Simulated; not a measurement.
## Which way does BeCl2 + CaF2 ⇌ BeF2 + CaCl2 run?

Plane-wave DFT with scalar-relativistic PAW potentials, cutoff 420 eV, Γ-centred meshes chosen by cell and gap, Gaussian smearing with energies taken to zero width. Every cell was relaxed (cell and atoms) in a run of its own, within the symmetry of its start. Functional: PBE.

Total energies hold large constants for each element; a whole number of eV per atom of each element is taken off below, which cancels in a balanced reaction.

```tsv
compound	lowest structure computed	structures tried	V (Å³/atom)	gap on mesh (eV)	E (eV per formula unit, common shift removed)
BeCl2	Ibam	7	29.74	6.24	-5.0799
CaF2	Fm-3m	7	13.95	7.14	-10.8108
BeF2	P6_222	5	12.58	8.10	-8.7043
CaCl2	Pnnm	4	29.13	5.33	-8.0979
```

Question: Work out the reaction energy at 0 K.

Answer: ΔE = E(BeF2) + E(CaCl2) − E(BeCl2) − E(CaF2) = -0.911 eV, or -88 kJ per mole of reaction (-152 meV/atom). The right side is lower: Be takes F and Ca takes Cl. Pauling's electronegativities (Ca 1.0, Be 1.57; Cl 3.16, F 3.98) would pair Ca with F, the most ionic bond; the result goes the other way, so matching of sizes, lattice energies or covalent bonding outweigh it. All four are computed as solids; where they are solids at ordinary conditions entropy changes little. A lower structure that wasn't tried would shift the value, and mixed crystals may lie lower than either side.

Each cell of BeCl2 holds chains, and where no dispersion correction was added their binding is poorly described.

Timing: 4 timed runs behind this (PBE cell relaxation; inputs of 3 to 9 atoms) needed 1.3 s to 2.9 min of wall time each, on 1 to 4 threads of various Arm Neoverse and Intel Xeon processors. Launch command of the longest: `dft run input.yaml --threads 1 --pin off --max-ram 2560MiB --backend cpu --events-out ev --progress --plain --runs-dir out`. The hosts were shared, so the times are rough. The program was a development build.
